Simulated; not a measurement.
A crystal relaxed with r2SCAN has space group P2_1/m (No. 11) and a = 8.264 Å, b = 8.365 Å, c = 10.109 Å, β = 108.2°.

```csv
atom,site,x,y,z
Rb,2e,0.2213,0.2500,0.5554
Rb,2e,0.2548,0.2500,0.0646
Xx,2e,0.7749,0.2500,0.6984
I,2e,0.5878,0.2500,0.4153
I,4f,0.9949,0.0077,0.2407
I,2e,0.5820,0.2500,0.8810
```

r2SCAN gives a direct gap of 3.38 eV at Γ. With HSE06 the gap is 3.86 eV and direct, at Γ. Meshes: r2SCAN 4×4×4, HSE06 2×2×2. r2SCAN's ε∞ is 3.0, 3.1 and 3.1 along x, y and z.

Problem. Which element is Xx?
A. Zn
B. Mg
C. Hg
D. Cd

Solution. D. Xx is Cd: Rb₂CdI₄ (P2_1/m) from a database of computed structures. Rb is surrounded by 8 I at 3.68–4.45 Å; Rb is surrounded by 8 I at 3.73–4.38 Å; Cd is surrounded by 4 I at 2.79–2.81 Å; I is surrounded by 1 Cd at 2.79 Å and 4 Rb at 3.72–4.45 Å; I is surrounded by 1 Cd at 2.81 Å and 4 Rb at 3.74–3.80 Å; I is surrounded by 1 Cd at 2.79 Å and 4 Rb at 3.68–4.38 Å.

(Simulation; spin polarisation is off.)

Spin-orbit coupling is left out, which matters wherever the heavy atoms make up the band edges.

The meshes of the hybrids are coarse, so their gaps aren't converged to the digits shown.

For a response run the program warns that the ground state's bands aren't all converged, so ε∞ carries an extra error.

Run times: 7 timed runs behind this (inputs of 14 atoms) took 9.7 s to 5.3 min of wall time each (median 31 s), on one NVIDIA H100 GPU, with 2 threads of AMD EPYC 7R13 (Zen 3). For example: r2SCAN single point, 18 s; r2SCAN relaxation, 30 s; HSE06 single point, 2.3 min. This isn't a like-for-like benchmark. The hosts were shared with other jobs. The program was a development build.
